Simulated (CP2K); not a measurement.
# C: single point with PBE

The system is C.

```
CELL_PARAMETERS angstrom
2.52207 0.00000 0.00000
1.26103 2.18417 0.00000
1.26103 0.72806 2.05926
ATOMIC_POSITIONS crystal
C 0.75000 0.75000 0.75000
C 0.50000 0.50000 0.50000
```

This isn't the form of C at room conditions, which is graphite.

```json
{
 "Program": "CP2K 2026.2",
 "Task": "single point",
 "Functional": "PBE",
 "Potentials or basis": "POTENTIAL_UZH C GTH-PBE-q4; TZVP-MOLOPT-PBE-GTH basis",
 "Density cutoff": "6123 eV",
 "k mesh": "13 × 13 × 13",
 "Occupations": "gaussian, width 0.012 eV",
 "Spin": "no spin polarisation",
 "SCF solver": "diagonalisation with k points",
 "Quickstep method": "GPW",
 "EPS_DEFAULT": "1.0E-10",
 "EPS_SCF": "1.0E-6",
 "MAX_SCF": "100",
 "SCF_GUESS": "ATOMIC",
 "k points reduced by the point group": "yes",
 "Mesh centred on Gamma": "yes",
 "CHOLESKY": "OFF",
 "EPS_EIGVAL": "1.0E-7",
 "MIXING METHOD": "BROYDEN_MIXING",
 "MIXING ALPHA": "0.4",
 "NBUFFER": "8",
 "NGRIDS": "4",
 "Basis sets": "C TZVP-MOLOPT-PBE-GTH-q4",
 "Potentials": "C GTH-PBE-q4 of POTENTIAL_UZH",
 "ADDED_MOS": "[10]",
 "REL_CUTOFF (Ry)": "60 Ry",
 "MIXING BETA (1/bohr)": "1.5 1/bohr",
 "CUTOFF of the grids": "450 Ry"
}
```

The pressure is 3.8 GPa and the band gap on the k mesh is 4.54 eV, indirect (least direct gap 5.69 eV).

Levels at points of the mesh, in eV from the valence-band top:
```tsv
k point	band 1	band 2	band 3	band 4	band 5	band 6	band 7	band 8	band 9
(0.00, 0.00, 0.00)	-21.51	0.00	0.00	0.00	5.69	5.69	5.69	13.87	19.89
```

Wall time 55 s on 1 thread of Arm Neoverse V2, with other jobs on the host, peak memory 0.22 GiB.

Caveat: an odd mesh through Γ misses points on the zone boundary, where band edges often lie; the basis of atomic orbitals isn't converged, which shifts pressures, moduli and gaps.
